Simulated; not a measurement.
Runs of the program on LaSb. It takes space group Fm-3m (No. 225, cubic). Conventional cell: a = 6.490 Å, b = 6.490 Å, c = 6.490 Å, α = 90.00°, β = 90.00°, γ = 90.00°. La (site symmetry m-3m) has 6 Sb at 3.25 Å as nearest neighbours. Around Sb (site symmetry m-3m) lie 6 La at 3.25 Å.

```csv
task,level,cell,k mesh,cutoff (eV),smearing,basis error allowed,mesh quality,gap on the mesh (eV),pressure (GPa),relaxed volume (Å³/atom)
relaxation of cell and atoms,PBEsol+D4,relaxed,7 × 7 × 7,-,fermi-dirac 0.05 eV,0.001 eV/atom,not flagged,-,0.0,32.97
relaxation of cell and atoms,PBE,relaxed,7 × 7 × 7,-,fermi-dirac 0.05 eV,0.001 eV/atom,not flagged,-,0.0,35.16
elastic constants,PBE,as given,5 × 5 × 5,174,fermi-dirac 0.05 eV,0.001 eV/atom,coarse,none,1.6,-
single point,PBE,as given,7 × 7 × 7,163,gaussian 0.026 eV,0.001 eV/atom,not flagged,none,1.5,-
relaxation of cell and atoms,RPBE+D3(BJ),relaxed,7 × 7 × 7,-,fermi-dirac 0.05 eV,0.001 eV/atom,not flagged,-,0.0,(a)
single point,PBE,as given,4 × 4 × 4,142,fermi-dirac 0.06 eV,0.003 eV/atom,coarse,none,(b),-
```

Alike in all rows: potentials or basis all-electron LAPW, scalar-relativistic; no spin polarisation.

Problem. Fill in the values left out.

Solution. (a) 26.39; (b) 1.7.

Caveats: some runs use coarse meshes; the k mesh is thin for a metal, which can move the energy by tens of meV per atom (some runs); a metal's response needs a denser mesh (some runs); elastic constants of metals need much finer meshes, so these are rough (some runs); the volume moved by over 15 % (some runs); the volume moved by -23 % from the deposited cell, more than functionals usually miss (some runs).

A k mesh can miss the band edges, and the runs leave out spin-orbit coupling on La, Sb.

A gap of «none» marks a metal or a gap under the smearing width.

Wall-clock times with 2 atoms in the input: PBE single point (2 runs), 2.5 to 5.5 s each; PBE cell relaxation, 16 s; PBEsol+D4 cell relaxation, 19 s; RPBE+D3(BJ) cell relaxation, 28 s; PBE elastic-constant run, 31 s. They ran on 2 threads of Arm Neoverse N1. Launch command: `dft run input.yaml --threads 2 --pin off --max-ram 6144MiB --backend cpu --events-out ev --progress --plain --runs-dir out`. This isn't a like-for-like benchmark. The hosts were shared, and the program was a development build.
